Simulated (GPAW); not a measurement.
The system is TiB2.

```xyz
3
Lattice="3.0292 0.0000 0.0000 -1.5146 2.6234 0.0000 0.0000 0.0000 3.2284" Properties=species:S:1:pos:R:3 pbc="T T T"
Ti    0.0000    0.0000    0.0000
B     1.5146    0.8745    1.6142
B     0.0000    1.7489    1.6142
```

* Program: GPAW 26.7.0
* Task: relaxation of cell and atoms
* Functional: PBEsol
* Dispersion: D3(BJ)
* Potentials or basis: PAW data sets generated in the run's folder for this functional
* Cutoff: 800 eV
* Basis: pw
* k mesh: 7 × 7 × 6
* Occupations: fermi-dirac, width 0.05 eV
* Spin: no spin polarisation

At the start: pressure -11.7 GPa; volume 8.55 Å³/atom.

Q: How do energy, volume and symmetry change on relaxing?

A: Over 7 steps the energy falls by 14.5 meV/atom and the volume is 8.16 Å³/atom (-4.6 %); space group P6/mmm (No. 191, to 0.05 Å).

The path:
| step | energy change (eV) | largest force (eV/Å) | pressure (GPa) | volume (Å³) |
| --- | --- | --- | --- | --- |
| 1 | 0.0000 | 0.0000 | -11.66 | 25.66 |
| 2 | -0.0146 | 0.0000 | -9.55 | 25.43 |
| 3 | -0.0416 | 0.0000 | 0.73 | 24.44 |
| 4 | -0.0421 | 0.0000 | 0.26 | 24.48 |
| 5 | -0.0433 | 0.0000 | -0.49 | 24.53 |
| 6 | -0.0436 | 0.0000 | -0.37 | 24.51 |
| 7 | -0.0435 | 0.0000 | -0.08 | 24.48 |

Final structure:
```cif
data_structure
_symmetry_space_group_name_H-M 'P 1'
_symmetry_Int_Tables_number 1
_cell_length_a 2.9964
_cell_length_b 2.9964
_cell_length_c 3.1491
_cell_angle_alpha 90.000
_cell_angle_beta 90.000
_cell_angle_gamma 120.000
_cell_volume 24.48
loop_
_atom_site_label
_atom_site_type_symbol
_atom_site_fract_x
_atom_site_fract_y
_atom_site_fract_z
_atom_site_occupancy
Ti1 Ti 0.00000 0.00000 0.00000 1
B1 B 0.66667 0.33333 0.50000 1
B2 B 0.33333 0.66667 0.50000 1
```

Caveat: the real-space grid changes only in steps as the cell moves; pairwise dispersion overbinds metals, which lowers pressure and volume.

Run time: the PBEsol+D3(BJ) cell relaxation behind this (3 atoms in its input) took 72 s (wall time) on one thread of Arm Neoverse V2. The host was shared, so the time is rough.
